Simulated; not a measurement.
# HfH₂: what changed settings do

All trials start from this input:

```yaml
crystal:
  lattice:
    - [-1.739, 1.739, 2.1805]
    - [1.739, -1.739, 2.1805]
    - [1.739, 1.739, -2.1805]
  atoms:
    - { symbol: Hf, position: [0.0, 0.0, 0.0] }
    - { symbol: H, position: [0.75, 0.25, 0.5] }
    - { symbol: H, position: [0.25, 0.75, 0.5] }
basis:
  ecutwfc: 420
kpoints:
  mp_grid: { grid: [6, 6, 6] }
hamiltonian:
  xc: pbe
scf:
  occupations: { method: gaussian, width: 0.1 }
output:
  forces: true
  stress: true
  eigenvalues: true
```

Command:

```bash
dft run input.yaml --threads 1 --pin off --max-ram 1331MiB --backend cpu --events-out ev --progress --plain --runs-dir out
```

The run converges in 6 SCF iterations on 30 irreducible k-points: pressure -0.43 GPa, no gap.

These settings were drawn at random to show what each does; none of the numbers is a converged property of the crystal. Each trial's input is given as a difference from the reference's; energies are extrapolated to zero smearing where there is one, and pressure is positive in compression.

Trial 1:

```diff
 basis:
+  precision: f64
 kpoints:
-  mp_grid: { grid: [6, 6, 6] }
+  mp_grid: { grid: [6, 2, 3] }
 hamiltonian:
-  xc: pbe
+  xc: lda
 scf:
-  occupations: { method: gaussian, width: 0.1 }
+  occupations: { method: fermi_dirac }
+  lower_state_search: "off"
```

How does this run end?

The run converges in 6 SCF iterations on 20 irreducible k-points: pressure -8.09 GPa, largest force 0.312 eV/Å, no gap. It warns that the mesh lowers the symmetry.

Trial 2:

```diff
 basis:
-  ecutwfc: 420
+  ecutwfc: 260
+  ecutrho_ratio: 6
+  xc_grid: 1
 hamiltonian:
-  xc: pbe
+  xc: pbesol
 scf:
+  eigensolver: { real_solve: false }
+  max_iter: 30
+  convergence: { dr2_threshold: "1e-11 eV" }
```

What does the program give?

The run converges in 9 SCF iterations on 30 irreducible k-points: pressure -5.38 GPa, no gap. It warns that the cutoff lies under the recommended one, 420 eV for these potentials.

Trial 3:

```diff
 hamiltonian:
-  xc: pbe
+  xc: rpbe
 scf:
-  occupations: { method: gaussian, width: 0.1 }
+  occupations: { method: gaussian, width: "0.02 Ry" }
```

What does the program give?

The run converges in 6 SCF iterations on 30 irreducible k-points: pressure 2.33 GPa, no gap.

Trial 4:

```diff
 basis:
+  xc_grid: 3
 kpoints:
-  mp_grid: { grid: [6, 6, 6] }
+  mp_grid: { grid: [4, 4, 4] }
 scf:
+  convergence: { dr2_threshold: "1e-10 eV" }
```

How does this run end?

The run converges in 7 SCF iterations on 13 irreducible k-points: energy 14.3 meV per atom below the reference, pressure -0.50 GPa, no gap.

Trial 5:

```diff
 basis:
+  ecutrho_ratio: 10
 kpoints:
-  mp_grid: { grid: [6, 6, 6] }
+  mp_grid: { grid: [2, 2, 2] }
 hamiltonian:
-  xc: pbe
+  xc: pbesol
+accuracy: medium
+dielectric:
+  field_mesh: kpoints
```

What does the program give?

The program refuses the input:

```text
Error: dielectric: with output.stress: true / relax.cell: / md.ensemble: npt_langevin / elastic: — a dielectric run assembles no stress — the request is not carried onto its reference SCF, so the run would end without the tensor the deck asked for; drop the stress request and compute the stress in a separate scf run of the same crystal
```

Next try, with these keys changed back:

```diff
-dielectric:
-  field_mesh: kpoints
```

The run converges in 7 SCF iterations on 4 irreducible k-points: pressure 3.22 GPa, no gap.

Trial 6 (volume scaled):

```diff
 crystal:
   lattice:
-    - [-1.739, 1.739, 2.1805]
-    - [1.739, -1.739, 2.1805]
-    - [1.739, 1.739, -2.1805]
+    - [-1.8166357887, 1.8166357887, 2.2778460824]
+    - [1.8166357887, -1.8166357887, 2.2778460824]
+    - [1.8166357887, 1.8166357887, -2.2778460824]
 basis:
-  ecutwfc: 420
+  ecutrho_ratio: 2
 kpoints:
-  mp_grid: { grid: [6, 6, 6] }
+  mp_grid: { grid: [2, 2, 2], shift: [0.25, 0.25, 0.25] }
 hamiltonian:
-  xc: pbe
+  xc: revpbe
 scf:
-  occupations: { method: gaussian, width: 0.1 }
+  occupations: { method: fermi_dirac, width: 0.018 }
+  max_iter: 40
+accuracy: high
+magnetization:
+  spin_polarized: true
+  initial_magnetization: 4.0
```

How does this run end?

The run converges in 12 SCF iterations on 2 irreducible k-points: pressure -16.43 GPa, gap on the sampled k-points 1.82 eV (the reference is a metal, so it comes from the sampling or the changed settings), cell moment 0.00 μB. It warns that the density cutoff lies under the recommended one; that an atom started with the most moment that its open shells hold, not with the one typed; that the starting moments were lost.

Trial 7:

```diff
 hamiltonian:
-  xc: pbe
+  xc: blyp
 scf:
-  occupations: { method: gaussian, width: 0.1 }
+  occupations: { method: methfessel_paxton }
+  convergence: { dr2_threshold: "1e-13 eV" }
```

How does this run end?

The run converges in 9 SCF iterations on 30 irreducible k-points: pressure 4.08 GPa, no gap.

Trial 8:

```diff
 basis:
+  xc_grid: 3
 kpoints:
-  mp_grid: { grid: [6, 6, 6] }
+  mp_grid: { grid: [4, 4, 4], shift: [0.5, 0.5, 0.5] }
+  band_path: { path: [[0, 0, 0], [0.5, 0, 0], [0.5, 0.5, 0.5]], npoints: 8 }
```

What does the program give?

The run converges in 6 SCF iterations on 11 irreducible k-points: energy 29.7 meV per atom above the reference, pressure 0.18 GPa, no gap.

Trial 9:

```diff
 hamiltonian:
+  hubbard:
+    sites: [{ species: Hf, l: d, u_eff: 2.4 }]
+    projectors: ortho-atomic
```

What happens?

The run converges in 8 SCF iterations on 30 irreducible k-points: pressure 1.87 GPa, no gap. It warns that the count of filled bands differs between k-points. Under a U the state reached may not be the lowest.

Trial 10:

```diff
 crystal:
+  symmetry: { detect: true }
 kpoints:
-  mp_grid: { grid: [6, 6, 6] }
+  mp_grid: { kspacing: 0.77 }
 hamiltonian:
+  dispersion: d3bj
 scf:
+  max_iter: 60
```

How does this run end?

The run converges in 6 SCF iterations on 13 irreducible k-points: pressure -4.83 GPa, no gap.

Trial 11:

```diff
 hamiltonian:
-  xc: pbe
+  xc: rpbe
 scf:
-  occupations: { method: gaussian, width: 0.1 }
+  occupations: { method: fermi_dirac, width: "3000 K" }
```

How does this run end?

The run converges in 6 SCF iterations on 30 irreducible k-points: pressure 2.82 GPa, no gap.

Trial 12:

```diff
 basis:
+  ecutrho_ratio: 6
 scf:
-  occupations: { method: gaussian, width: 0.1 }
+  occupations: { method: cold }
+  eigensolver: { kind: davidson }
+  max_iter: 61
```

What happens?

The run converges in 5 SCF iterations on 30 irreducible k-points: energy 0.06 meV per atom below the reference, pressure -0.45 GPa, no gap.

Timing: 13 of the runs behind this (inputs of 3 atoms) needed 1.8 to 4 s of wall time each (median 3.3 s), on one thread (processor not recorded). Of these: PBE+D3(BJ) single point, 1.8 s; LDA single point, 2.3 s; PBEsol single point (2 runs), 2.3 to 3.8 s each; RPBE single point (2 runs), 2.9 to 3.4 s each; PBE+U single point, 3.5 s; BLYP single point, 4 s. The times give a sense of scale, and aren't a controlled comparison. The program was a development build.
